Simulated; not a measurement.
Method: DFT PBE, scalar-relativistic, plane waves, PAW. All cells share a 420 eV cutoff and Γ-centred k meshes spaced at most 0.3 Å⁻¹ (0.19 for metals, 2π included).

These are static lattice energies at zero pressure. The comparison covers the computed candidates alone. For metals, differences of a few meV/atom aren't resolved. Spin–orbit coupling is left out. No run is spin-polarised.

4 distinct structures were compared, and 3 of them are shown here.

**Question.** Which of these relaxed structures of Al5W is the lowest in energy?
A. Space group P6_322 (No. 182), hexagonal, a = 4.911 Å, c = 8.884 Å. Al on Wyckoff site b (2 atoms of the primitive cell) has 9 Al at 2.77–2.84 Å and 3 W at 2.84 Å; Al on Wyckoff site d (2 atoms of the primitive cell) is coordinated by 9 Al at 2.75–2.84 Å and 3 W at 2.84 Å; Al on Wyckoff site g (6 atoms of the primitive cell) has 2 W at 2.75 Å and 10 Al at 2.75–2.88 Å; W has 12 Al at 2.75–2.84 Å.
B. Space group F-43m (No. 216), cubic, a = 7.183 Å. Al on Wyckoff site e (4 atoms of the primitive cell) is coordinated by 6 Al at 2.53–2.55 Å, 3 W at 2.98 Å and 3 Al at 2.98 Å; around Al on Wyckoff site c (1 atom of the primitive cell) lie 12 Al at 2.98 Å and 4 W at 3.11 Å; around W lie 16 Al at 2.98–3.11 Å.
C. Space group P6/mmm (No. 191), hexagonal, a = 5.009 Å, c = 4.494 Å. Al on Wyckoff site c (2 atoms of the primitive cell) is coordinated by 6 Al at 2.67 Å, 3 Al at 2.89 Å and 3 W at 2.89 Å; around Al on Wyckoff site g (3 atoms of the primitive cell) lie 4 Al at 2.50 Å and 4 Al at 2.67 Å; around W lie 6 Al at 2.89 Å (next Al at 3.37 Å).

**Answer.** A. The P6_322 (No. 182) one; the nearest of the others lies 216 meV/atom higher.

Cost: 8 of the runs behind this (PBE cell relaxation) took 21 s to 4.2 min of wall time each (median 88 s), on 1 to 2 threads of Intel Xeon 6975P-C (Granite Rapids) or Intel Xeon Platinum 8259CL (Skylake/Cascade Lake), where recorded. Launch command of the longest: `dft run input.yaml --threads 1 --pin off --max-ram 2560MiB --backend cpu --events-out ev --progress --plain --runs-dir out`. Some hosts were shared, and the program was a development build.
